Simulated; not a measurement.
## SnO2 (Cassiterite): the effect of functional

SnO2 (Cassiterite):

```
CELL_PARAMETERS angstrom
4.73800 0.00000 0.00000
0.00000 4.73800 0.00000
0.00000 0.00000 3.18650
ATOMIC_POSITIONS crystal
Sn 0.50000 0.50000 0.50000
Sn 0.00000 0.00000 0.00000
O 0.80710 0.19290 0.50000
O 0.69290 0.69290 0.00000
O 0.19290 0.80710 0.50000
O 0.30710 0.30710 0.00000
```

Alike in all runs:

| Item | Value |
| --- | --- |
| Program | unnamed code |
| Task | band structure |
| Potentials or basis | all-electron LAPW, scalar-relativistic |
| Cutoff | 381 eV (chosen from the basis error) |
| Basis error allowed | 0.002 eV/atom |
| k mesh | 6 × 6 × 8 |
| Occupations | fermi-dirac, width 0.05 eV |
| Spin | no spin polarisation |

**Question.** One run gave: gap on the mesh 1.14 eV; pressure -0.6 GPa; largest force 0.15 eV/Å. Which functional did it use?
A. r2SCAN
B. PBEsol
C. LDA

**Answer.** C.

```csv
functional,gap on the mesh (eV),pressure (GPa),largest force (eV/Å)
PBEsol,1.19,4.7,0.21
LDA,1.14,-0.6,0.15
r2SCAN,1.96,3.3,0.24
```

Caveats: spin-orbit coupling is left out, which moves the levels of the heavy elements.

Wall-clock times with 6 atoms in the input: LDA band structure, 13 s; PBEsol band structure, 13 s; r2SCAN band structure, 15 s. They ran on 4 threads of Intel Xeon 6975P-C (Granite Rapids). This isn't a like-for-like benchmark. The hosts were shared, and the program was a development build.
